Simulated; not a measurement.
**What DFT gives for LiSn₄Ir**

```
Ir Li Sn
1.0
    -3.28410    3.28410    5.65332
     3.28410   -3.28410    5.65332
     3.28410    3.28410   -5.65332
Ir Li Sn
2 2 8
Direct
  0.25000 0.25000 0.00000
  0.75000 0.75000 0.00000
  0.00000 0.00000 0.00000
  0.50000 0.50000 0.00000
  0.70950 0.52450 0.50000
  0.52450 0.02450 0.81500
  0.02450 0.20950 0.50000
  0.20950 0.70950 0.18500
  0.79050 0.29050 0.81500
  0.97550 0.79050 0.50000
  0.47550 0.97550 0.18500
  0.29050 0.47550 0.50000
```

The numbers come from plane-wave PAW DFT: r2SCAN, no spin polarisation, 500 eV, 6×6×6 Γ-centred k points, gaussian occupations (width 0.0299 eV). Nothing was relaxed.

Stress: The pressure is 1.7 GPa (compression positive), so with the atoms held at these fractions the cell would first expand.
Contacts: Ir–Sn at 2.81 Å: least valence density 0.37 e/Å³ and ELF 0.46 there. Ir–Li at 2.83 Å: least valence density 0.10 e/Å³ and ELF 0.04 there. Li–Sn at 2.90 Å: least valence density 0.08 e/Å³ and ELF 0.05 there. Both are smooth PAW fields, read partly inside the augmentation spheres.
Charges: Bader charges in e: Li +0.86, Sn +0.15, Ir -1.44. In the mean Li gives up most and Ir takes most.
Electronic structure: It is a metal, with about 1.7 states/eV a cell as the mean within 0.25 eV of the Fermi level, mostly Sn p (47 %), Ir d (25 %) and Sn s (23 %).

Origin: a database entry at a rescaled volume.

The run behind this (12 atoms in its input) took 2.9 min (wall time) on one thread (processor not recorded). The program was a development build.
